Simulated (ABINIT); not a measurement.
**MnAu in ABINIT: the effect of potentials**

MnAu:

```xyz
2
Lattice="3.1887 0.0000 0.0000 0.0000 3.1887 0.0000 0.0000 0.0000 3.3099" Properties=species:S:1:pos:R:3 pbc="T T T"
Au    0.0000    0.0000    0.0000
Mn    1.5944    1.5944    1.6549
```

The cell comes from a database or a generator and needn't be the stable form of this composition.

Alike in all runs:

```yaml
Program: ABINIT 10.8.3 (patched build)
Task: single point
Functional: PBEsol
k_mesh: 5 × 5 × 5
Occupations: fermi-dirac, width 0.05 eV
Spin: collinear spin, ferromagnetic start
Starting_moments: "[0.0, 4.0] μB"
```

```csv
potentials,cutoff,pressure (GPa),moment (μB)
PseudoDojo NC SR PBEsol v0.4.1 standard,1306 eV,-8.4,3.92
PseudoDojo NC SR PBEsol v0.4 stringent,1769 eV,?,?
JTH PAW PBE v2.0,707 eV,-8.5,3.87
```

Task: What does the run with potentials PseudoDojo NC SR PBEsol v0.4 stringent give?

Result: Pressure -9.2 GPa; moment 3.85 μB.

Caveats: all runs use coarse meshes; the PAW data sets were made with another functional, which shifts forces and pressure a little (some runs).

The runs don't all hold the same shells in valence.

Run times: 3 timed runs behind this (PBEsol single point; inputs of 2 atoms) took 67 s to 3.3 min of wall time each, on one thread of Intel Xeon Platinum 8488C (Sapphire Rapids). Launch command: `abinit run.abi > log 2>&1`. The hosts were shared, so the times are rough.
